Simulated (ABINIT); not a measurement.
# ScS (Fm-3m) in ABINIT: a series of runs

The runs below take ScS through band structure, with r2SCAN.

Everything below comes from runs of ABINIT 10.8.3 (patched build). Logs are shortened: lines on timing, memory, paths and dates and some standing lists are left out, and cuts for length are marked. The log counts tension as positive stress, the text compression.

## 1. The structure

The structure is cubic, space group Fm-3m (No. 225). The conventional cell has a = 5.166 Å, b = 5.166 Å, c = 5.166 Å, α = 90.00°, β = 90.00°, γ = 90.00°. Sc (site symmetry m-3m) has 6 S at 2.58 Å as nearest neighbours. Around S (site symmetry m-3m) lie 6 Sc at 2.58 Å.

## 2. Band structure, r2SCAN

File run.abi:

```
ndtset 2

pp_dirpath "./"
pseudos "Sc.upf, S.upf"

acell 3*1.0
rprim
     0.0000000000     4.8811625799     4.8811625799
     4.8811625799     0.0000000000     4.8811625799
     4.8811625799     4.8811625799     0.0000000000
ntypat 2
znucl 21 16
natom 2
typat 1 2
xcart
     4.8811625799     4.8811625799     4.8811625799
     0.0000000000     0.0000000000     0.0000000000

ecut 1523.837630 eV

ixc -497498
usekden 1
nc_xccc_gspace 1
boxcutmin 3.0

occopt 3
tsmear 0.00183747

nstep 100

iomode 3
prtwf 0
prteig 0
prtebands 0
enunit 1
prtden1 1
prtkden1 1

kptopt1 1
ngkpt1 9 9 9
nshiftk1 1
shiftk1 0.0 0.0 0.0
nband1 13
tolvrs1 1.0e-9

iscf2 -2
getden2 1
getkden2 1
nband2 19
nbdbuf2 4
tolwfr2 1.0e-11
kptopt2 -9
ndivsm2 8
prteig2 1
prtvol2 -3
kptbounds2
     0.0000000000     0.0000000000     0.0000000000
     0.5000000000     0.0000000000     0.5000000000
     0.5000000000     0.2500000000     0.7500000000
     0.3750000000     0.3750000000     0.7500000000
     0.0000000000     0.0000000000     0.0000000000
     0.5000000000     0.5000000000     0.5000000000
     0.6250000000     0.2500000000     0.6250000000
     0.5000000000     0.2500000000     0.7500000000
     0.5000000000     0.5000000000     0.5000000000
     0.3750000000     0.3750000000     0.7500000000
```

Potentials or basis: unnamed-code NC r2SCAN.

The run is started by

```sh
mpirun --bind-to none -np 4 abinit run.abi > log 2>&1
```

run.abo:

```text
[... set-up lines left out ...]
 ETOT  1  -60.159983402424    -6.016E+01 3.281E-01 1.202E+03
 ETOT  2  -60.232040622643    -7.206E-02 1.595E-01 1.152E+03
 ETOT  3  -60.257562426707    -2.552E-02 1.255E-01 2.019E+01
 ETOT  4  -60.257813526328    -2.511E-04 3.737E-02 8.830E-01
 ETOT  5  -60.257828089372    -1.456E-05 6.469E-02 1.889E-02
 ETOT  6  -60.257831020711    -2.931E-06 3.101E-02 4.701E-03
 ETOT  7  -60.257831628909    -6.082E-07 2.180E-02 2.376E-04
 ETOT  8  -60.257831780238    -1.513E-07 7.526E-02 7.709E-05
 ETOT  9  -60.257831814499    -3.426E-08 1.680E-02 5.119E-07
 ETOT 10  -60.257831820091    -5.593E-09 1.939E-02 1.424E-06
 ETOT 11  -60.257831820760    -6.684E-10 1.527E-02 9.290E-08
 ETOT 12  -60.257831820818    -5.852E-11 5.836E-03 3.667E-08
 ETOT 13  -60.257831820817     1.080E-12 4.896E-03 1.581E-09
 ETOT 14  -60.257831820828    -1.061E-11 4.336E-03 4.513E-10

 At SCF step   14       vres2   =  4.51E-10 < tolvrs=  1.00E-09 =>converged.

Result for kinetic energy density :

--------------------------------------------------------------------------------
 Total kinetic energy density [Ha/Bohr^3]
)     Maximum=    5.4911E+00  at reduced coord.    0.5000    0.5000    0.5278
)     Minimum=    3.7157E-03  at reduced coord.    0.2500    0.2500    0.2500
   Integrated=    2.2218E+01
--------------------------------------------------------------------------------

 Cartesian components of stress tensor (hartree/bohr^3)
  sigma(1 1)= -9.21191068E-05  sigma(3 2)=  0.00000000E+00
  sigma(2 2)= -9.21191068E-05  sigma(3 1)=  0.00000000E+00
  sigma(3 3)= -9.21191068E-05  sigma(2 1)=  0.00000000E+00

--- !ResultsGS
iteration_state: {dtset: 1, }
comment   : Summary of ground state results
lattice_vectors:
- [  0.0000000,   4.8811626,   4.8811626, ]
- [  4.8811626,   0.0000000,   4.8811626, ]
- [  4.8811626,   4.8811626,   0.0000000, ]
lattice_lengths: [   6.90301,    6.90301,    6.90301, ]
lattice_angles: [ 60.000,  60.000,  60.000, ] # degrees, (23, 13, 12)
lattice_volume:   2.3259470E+02
convergence: {deltae: -1.061E-11, res2:  4.513E-10, residm:  4.336E-03, diffor: null, }
etotal    :  -6.02578318E+01
entropy   :   0.00000000E+00
fermie    :   4.06271199E-01
cartesian_stress_tensor: # hartree/bohr^3
- [ -9.21191068E-05,   0.00000000E+00,   0.00000000E+00, ]
- [  0.00000000E+00,  -9.21191068E-05,   0.00000000E+00, ]
- [  0.00000000E+00,   0.00000000E+00,  -9.21191068E-05, ]
pressure_GPa:   2.7102E+00
xred      :
- [  5.0000E-01,   5.0000E-01,   5.0000E-01, Sc]
- [  0.0000E+00,   0.0000E+00,   0.0000E+00,  S]
cartesian_forces: # hartree/bohr
- [ -0.00000000E+00,  -0.00000000E+00,  -0.00000000E+00, ]
- [ -0.00000000E+00,  -0.00000000E+00,  -0.00000000E+00, ]
force_length_stats: {min:   0.00000000E+00, max:   0.00000000E+00, mean:   0.00000000E+00, }
...

 Integrated electronic density in atomic spheres:
 ------------------------------------------------
 Atom  Sphere_radius  Integrated_density
    1        2.00000          8.49319280
    2        2.00000          4.04356694
================================================================================

 ----iterations are completed or convergence reached----

 Mean square residual over all n,k,spin=   18.809E-06; max=  43.361E-04
 reduced coordinates (array xred) for    2 atoms
       0.500000000000      0.500000000000      0.500000000000
       0.000000000000      0.000000000000      0.000000000000
 rms dE/dt=  0.0000E+00; max dE/dt=  0.0000E+00; dE/dt below (all hartree)
    1       0.000000000000      0.000000000000      0.000000000000
    2       0.000000000000      0.000000000000      0.000000000000

 cartesian coordinates (angstrom) at end:
    1      2.58299999824324     2.58299999824324     2.58299999824324
    2      0.00000000000000     0.00000000000000     0.00000000000000

 cartesian forces (hartree/bohr) at end:
    1     -0.00000000000000    -0.00000000000000    -0.00000000000000
    2     -0.00000000000000    -0.00000000000000    -0.00000000000000
 frms,max,avg= 0.0000000E+00 0.0000000E+00   0.000E+00  0.000E+00  0.000E+00 h/b

 cartesian forces (eV/Angstrom) at end:
    1     -0.00000000000000    -0.00000000000000    -0.00000000000000
    2     -0.00000000000000    -0.00000000000000    -0.00000000000000
 frms,max,avg= 0.0000000E+00 0.0000000E+00   0.000E+00  0.000E+00  0.000E+00 e/A
 length scales=  1.000000000000  1.000000000000  1.000000000000 bohr
              =  0.529177210544  0.529177210544  0.529177210544 angstroms
 Fermi (or HOMO) energy (eV) =  11.05520   Average Vxc (eV)= -11.64827
 Eigenvalues (   eV  ) for nkpt=  35  k points:
 kpt#   1, nband= 13, wtk=  0.00137, kpt=  0.0000  0.0000  0.0000 (reduced coord)
[... 43 lines left out ...]

 mkfilename : getkden/=0, take file _KDEN from output of DATASET   1.

 Real(R)+Recip(G) space primitive vectors, cartesian coordinates (Bohr,Bohr^-1):
 R(1)=  0.0000000  4.8811626  4.8811626  G(1)= -0.1024346  0.1024346  0.1024346
 R(2)=  4.8811626  0.0000000  4.8811626  G(2)=  0.1024346 -0.1024346  0.1024346
 R(3)=  4.8811626  4.8811626  0.0000000  G(3)=  0.1024346  0.1024346 -0.1024346
 Unit cell volume ucvol=  2.3259470E+02 bohr^3
 Angles (23,13,12)=  6.00000000E+01  6.00000000E+01  6.00000000E+01 degrees

 getcut: wavevector=  0.0000  0.0000  0.0000  ngfft=  72  72  72
         ecut(hartree)=     56.000   => boxcut(ratio)=   3.09624

 getcut : COMMENT -
  Note that boxcut > 2.2 ; recall that boxcut=Gcut(box)/Gcut(sphere) = 2
  is sufficient for exact treatment of convolution.
  Such a large boxcut is a waste : you could raise ecut
  e.g. ecut=  134.214120 Hartrees makes boxcut=2

--------------------------------------------------------------------------------

================================================================================
 Non-SCF case, kpt    1 (  0.00000  0.00000  0.00000), residuals and eigenvalues=
  2.65E-12  9.06E-12  3.75E-12  2.48E-12  4.54E-12  4.33E-12  5.32E-12  4.93E-12
  6.98E-12  8.83E-12  4.89E-12  9.58E-12  4.04E-12  2.03E-12  8.08E-12  2.50E-12
  6.71E-11  3.57E-07  8.23E-08
 -1.5267E+00 -7.0464E-01 -7.0464E-01 -7.0464E-01 -2.0215E-01  2.8038E-01
  2.8038E-01  2.8038E-01  3.9405E-01  3.9405E-01  3.9405E-01  4.1404E-01
  4.1404E-01  5.2290E-01  7.4305E-01  7.9143E-01  7.9143E-01  7.9143E-01
  9.2694E-01
 Non-SCF case, kpt    2 (  0.02174  0.00000  0.02174), residuals and eigenvalues=
  8.60E-12  6.28E-12  2.04E-12  2.05E-12  1.68E-12  8.38E-12  6.53E-12  6.68E-12
  4.33E-12  7.36E-12  5.77E-12  1.80E-12  4.03E-12  7.10E-12  4.63E-12  4.68E-11
  1.02E-07  4.85E-08  8.91E-05
 -1.5267E+00 -7.0468E-01 -7.0465E-01 -7.0465E-01 -2.0188E-01  2.7803E-01
[... 1085 lines left out ...]
  4.90E-12  2.76E-12  7.13E-13  4.85E-12  4.44E-12  2.78E-12  6.09E-12  6.16E-12
  1.36E-10  1.02E-09  1.09E-07
 -1.5259E+00 -7.0938E-01 -7.0867E-01 -7.0626E-01 -1.5169E-01  1.6213E-01
  1.7033E-01  2.1534E-01  3.9518E-01  4.7959E-01  4.8656E-01  5.0063E-01
  5.0548E-01  6.0726E-01  6.9263E-01  7.0381E-01  8.0121E-01  8.2538E-01
  9.0464E-01
 Non-SCF case, kpt  139 (  0.37500  0.37500  0.75000), residuals and eigenvalues=
  2.94E-12  7.17E-12  7.56E-12  4.96E-12  9.59E-13  2.02E-12  3.02E-12  5.15E-12
  2.21E-12  2.99E-12  3.65E-12  5.38E-12  9.67E-12  2.61E-12  9.46E-12  2.51E-12
  4.43E-09  2.46E-10  4.28E-06
 -1.5259E+00 -7.0940E-01 -7.0862E-01 -7.0634E-01 -1.5224E-01  1.6322E-01
  1.7231E-01  2.1680E-01  3.8829E-01  4.8137E-01  4.8814E-01  4.9899E-01
  5.0108E-01  6.0319E-01  6.9875E-01  7.0456E-01  8.1937E-01  8.2182E-01
  9.0532E-01

Result for kinetic energy density :

--------------------------------------------------------------------------------
 Total kinetic energy density [Ha/Bohr^3]
)     Maximum=    5.4911E+00  at reduced coord.    0.5000    0.5000    0.5278
)     Minimum=    3.7157E-03  at reduced coord.    0.2500    0.2500    0.2500
   Integrated=    2.2218E+01
--------------------------------------------------------------------------------

--- !ResultsGS
iteration_state: {dtset: 2, }
comment   : Summary of ground state results
lattice_vectors:
- [  0.0000000,   4.8811626,   4.8811626, ]
- [  4.8811626,   0.0000000,   4.8811626, ]
- [  4.8811626,   4.8811626,   0.0000000, ]
lattice_lengths: [   6.90301,    6.90301,    6.90301, ]
lattice_angles: [ 60.000,  60.000,  60.000, ] # degrees, (23, 13, 12)
lattice_volume:   2.3259470E+02
convergence: {deltae:  0.000E+00, res2:  0.000E+00, residm:  9.980E-12, diffor:  0.000E+00, }
etotal    :  -6.02578318E+01
entropy   :   0.00000000E+00
fermie    :   4.06271199E-01
cartesian_stress_tensor: null
pressure_GPa: null
xred      :
- [  5.0000E-01,   5.0000E-01,   5.0000E-01, Sc]
- [  0.0000E+00,   0.0000E+00,   0.0000E+00,  S]
cartesian_forces: null
force_length_stats: {min: null, max: null, mean: null, }
...

 Integrated electronic density in atomic spheres:
 ------------------------------------------------
 Atom  Sphere_radius  Integrated_density
    1        2.00000          8.49319280
    2        2.00000          4.04356694
================================================================================

 ----iterations are completed or convergence reached----

 Mean square residual over all n,k,spin=   49.095E-13; max=  99.796E-13
 reduced coordinates (array xred) for    2 atoms
       0.500000000000      0.500000000000      0.500000000000
       0.000000000000      0.000000000000      0.000000000000

 cartesian coordinates (angstrom) at end:
    1      2.58299999824324     2.58299999824324     2.58299999824324
    2      0.00000000000000     0.00000000000000     0.00000000000000
 length scales=  1.000000000000  1.000000000000  1.000000000000 bohr
              =  0.529177210544  0.529177210544  0.529177210544 angstroms
 Eigenvalues (   eV  ) for nkpt= 139  k points:
 kpt#   1, nband= 19, wtk=  1.00000, kpt=  0.0000  0.0000  0.0000 (reduced coord)
 -41.54333  -19.17431  -19.17431  -19.17431   -5.50087    7.62955    7.62955    7.62955
  10.72275   10.72275   10.72275   11.26650   11.26650   14.22888   20.21942   21.53594
  21.53594   21.53594   25.22325
 kpt#   2, nband= 19, wtk=  1.00000, kpt=  0.0217  0.0000  0.0217 (reduced coord)
 -41.54322  -19.17523  -19.17460  -19.17460   -5.49343    7.56546    7.61361    7.61361
  10.71065   10.75111   10.75111   11.27030   11.32218   14.26500   20.20058   21.51088
  21.51089   21.58863   25.16902
 kpt#   3, nband= 19, wtk=  1.00000, kpt=  0.0435  0.0000  0.0435 (reduced coord)
 -41.54290  -19.17798  -19.17546  -19.17546   -5.47129    7.38763    7.56782    7.56782
  10.67485   10.83384   10.83384   11.28164   11.47325   14.37467   20.15210   21.43838
  21.43839   21.73811   24.65809
 kpt#   4, nband= 19, wtk=  1.00000, kpt=  0.0652  0.0000  0.0652 (reduced coord)
 -41.54237  -19.18246  -19.17688  -19.17688   -5.43504    7.12862    7.49753    7.49753
  10.61680   10.96466   10.96466   11.30037   11.68354   14.56089   20.08975   21.32582
  21.32582   21.96706   24.08969
 kpt#   5, nband= 19, wtk=  1.00000, kpt=  0.0870  0.0000  0.0870 (reduced coord)
[... 525 lines left out ...]
  11.15319   12.96744   13.10370   13.76095   14.11355   16.54848   18.39612   19.34456
  20.81055   22.63995   24.70144
 kpt# 137, nband= 19, wtk=  1.00000, kpt=  0.3929  0.3929  0.7143 (reduced coord)
 -41.52142  -19.30877  -19.27826  -19.21591   -4.11470    4.26492    4.70486    5.82249
  10.95002   13.00596   13.17440   13.67063   13.93367   16.57643   18.60934   19.23127
  21.29837   22.55974   24.64029
 kpt# 138, nband= 19, wtk=  1.00000, kpt=  0.3839  0.3839  0.7321 (reduced coord)
 -41.52113  -19.30313  -19.28389  -19.21838   -4.12777    4.41176    4.63480    5.85976
  10.75349   13.05040   13.23987   13.62294   13.75491   16.52425   18.84744   19.15171
  21.80211   22.45960   24.61644
 kpt# 139, nband= 19, wtk=  1.00000, kpt=  0.3750  0.3750  0.7500 (reduced coord)
 -41.52095  -19.30366  -19.28246  -19.22056   -4.14254    4.44139    4.68892    5.89946
  10.56580   13.09876   13.28283   13.57821   13.63520   16.41376   19.01391   19.17199
  22.29629   22.36296   24.63512

== END DATASET(S) ==============================================================
================================================================================

 -outvars: echo values of variables after computation  --------
            acell      1.0000000000E+00  1.0000000000E+00  1.0000000000E+00 Bohr
           etotal1    -6.0257831821E+01
            fcart1    -0.0000000000E+00 -0.0000000000E+00 -0.0000000000E+00
                      -0.0000000000E+00 -0.0000000000E+00 -0.0000000000E+00
            rprim      0.0000000000E+00  4.8811625799E+00  4.8811625799E+00
                       4.8811625799E+00  0.0000000000E+00  4.8811625799E+00
                       4.8811625799E+00  4.8811625799E+00  0.0000000000E+00
           strten1    -9.2119106772E-05 -9.2119106772E-05 -9.2119106772E-05
                       0.0000000000E+00  0.0000000000E+00  0.0000000000E+00
           xangst      2.5829999982E+00  2.5829999982E+00  2.5829999982E+00
                       0.0000000000E+00  0.0000000000E+00  0.0000000000E+00
             xred      5.0000000000E-01  5.0000000000E-01  5.0000000000E-01
                       0.0000000000E+00  0.0000000000E+00  0.0000000000E+00
 Calculation completed.
```

Wall time 15 min (4 MPI ranks of Arm Neoverse V2, shared host); peak memory 0.92 GiB.

What came out:

| Quantity | Value |
| --- | --- |
| Free energy | -1639.6991 eV |
| Pressure | 2.7 GPa |
| Band gap on the k mesh | none (metal or under the smearing width) |
| Valence electrons inside the program's atomic spheres | Sc 8.49; S 4.04 |

Levels at the corners of the path, in eV from the Fermi level:
| point | band 4 | band 5 | band 6 | band 7 | band 8 | band 9 | band 10 | band 11 | band 12 | band 13 |
| --- | --- | --- | --- | --- | --- | --- | --- | --- | --- | --- |
| Γ | -30.23 | -16.56 | -3.43 | -3.43 | -3.43 | -0.33 | -0.33 | -0.33 | 0.21 | 0.21 |
| X | -30.29 | -15.37 | -6.93 | -4.72 | -4.72 | -2.26 | 1.11 | 2.38 | 2.38 | 2.90 |
| W | -30.30 | -15.17 | -6.27 | -6.27 | -5.90 | 0.82 | 0.82 | 2.08 | 2.39 | 2.50 |
| K | -30.28 | -15.20 | -6.61 | -6.37 | -5.16 | -0.49 | 2.04 | 2.23 | 2.52 | 2.58 |
| Γ | -30.23 | -16.56 | -3.43 | -3.43 | -3.43 | -0.33 | -0.33 | -0.33 | 0.21 | 0.21 |
| L | -30.25 | -15.09 | -8.04 | -5.47 | -5.47 | 1.85 | 1.85 | 2.13 | 2.54 | 4.80 |
| U | -30.28 | -15.20 | -6.61 | -6.37 | -5.16 | -0.49 | 2.04 | 2.23 | 2.52 | 2.58 |
| W | -30.30 | -15.17 | -6.27 | -6.27 | -5.90 | 0.82 | 0.82 | 2.08 | 2.39 | 2.50 |
| L | -30.25 | -15.09 | -8.04 | -5.47 | -5.47 | 1.85 | 1.85 | 2.13 | 2.54 | 4.80 |
| K | -30.28 | -15.20 | -6.61 | -6.37 | -5.16 | -0.49 | 2.04 | 2.23 | 2.52 | 2.58 |

(Continued in part 2 of 2.)
